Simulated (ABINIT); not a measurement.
Runs of ABINIT 10.8.3 (patched build) on NaTiO2. The structure is trigonal, space group R-3m (No. 166). Conventional cell: a = 3.013 Å, b = 3.013 Å, c = 16.197 Å, α = 90.00°, β = 90.00°, γ = 120.00°. Around Ti (site symmetry -3m) lie 6 O at 2.07 Å. Na (site symmetry -3m) has 6 O at 2.35 Å as nearest neighbours. O (site symmetry 3m) is surrounded by 3 Ti at 2.07 Å and 3 Na at 2.35 Å. The cell comes from a database or a generator and needn't be the stable form of this composition.

```csv
potentials or basis,cutoff (eV),gap on the mesh (eV),pressure (GPa),largest force (eV/Å)
PseudoDojo NC SR PBE v0.4 stringent,1252,none,1.7,0.17
PseudoDojo NC SR PBE v0.4.1 standard,1197,none,1.6,0.16
PseudoDojo NC SR PBE v0.5 stringent,1252,none,1.7,0.17
SG15 NC PBE v1.2,1143,none,(a),0.20
PseudoDojo NC SR PBE v0.5 standard,1197,none,1.6,0.16
```

Alike in all rows: task single point; level PBE; no spin polarisation; cell as given; k mesh 10 × 10 × 10; smearing fermi-dirac 0.05 eV.

Q: Estimate the missing entries.

A: (a) 2.0.

Caveats: an odd number of electrons without spin polarisation forces a metal; a magnetic or distorted state may lie lower; semilocal functionals often make such compounds metallic where correlation or magnetic order opens a gap, which also shifts bond lengths.

A gap of «none» marks a metal or a gap under the smearing width.

Cost: 5 timed runs behind this (PBE single point; inputs of 4 atoms) needed 12 to 20 min of wall time each (median 14 min), on one thread of Arm Neoverse V2. Launch command: `abinit run.abi > log 2>&1`. The hosts were shared with other jobs, which can slow a run.
